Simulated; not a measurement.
YPb3: pressure against volume

YPb3, Pm-3m, a = 4.807 Å. The structure is a COD entry; whether it is the stable form wasn't checked. The program: PBEsol, PAW, 420 eV, Γ-centred 10×10×10 mesh on 4 atoms, Gaussian smearing 0.10 eV; no spin polarisation. Symmetry fixes shape and atoms, so the cell is only scaled; pressure is positive in compression.

| V (Å³/atom) | P (GPa) |
| --- | --- |
| 24.438 | 9.77 |
| 25.271 | 6.67 |
| 26.105 | 4.05 |
| 26.938 | 1.85 |
| 27.771 | 0.00 |
| 28.604 | ? |
| 29.437 | -2.89 |
| 30.548 | -4.34 |

Problem. Take V0 = 27.771 Å³/atom, fit the third-order Birch–Murnaghan form to the other rows, and predict the missing pressure.

Solution. With the Eulerian strain f = ½[(V0/V)^(2/3) − 1] and y = P/[3f(1 + 2f)^(5/2)], the form is the line y = B0 + 1.5 B0 (B0′ − 4) f. Rows (f, y): 0.04449, 59.2; 0.03245, 58.5; 0.02105, 57.9; 0.01026, 57.1; -0.01905, 55.7; -0.03078, 55.1. Means f = 0.009737, y = 57.250; Σ(Δf)² = 0.004322, ΣΔfΔy = 0.2352; the slope is their ratio. y = 56.72 + 54.41 f GPa, so B0 = 56.7 GPa and B0′ = 4 + 2 × (54.41)/(3 × 56.72) = 4.64. At V = 28.604, f = -0.00976, y = 56.19 and P = -1.57 GPa. The run gave -1.57 GPa, the same to the digits shown.

Spin–orbit coupling is left out, which can shift energies with elements as heavy as these.

Wall-clock times with 4 atoms in the input, where recorded: PBEsol single point (7 runs), 9 to 13 s each; PBEsol cell relaxation, 49 s. They ran on one thread of Arm Neoverse V2. The times give a sense of scale, and aren't a controlled comparison. The hosts were shared with other jobs. The program was a development build.
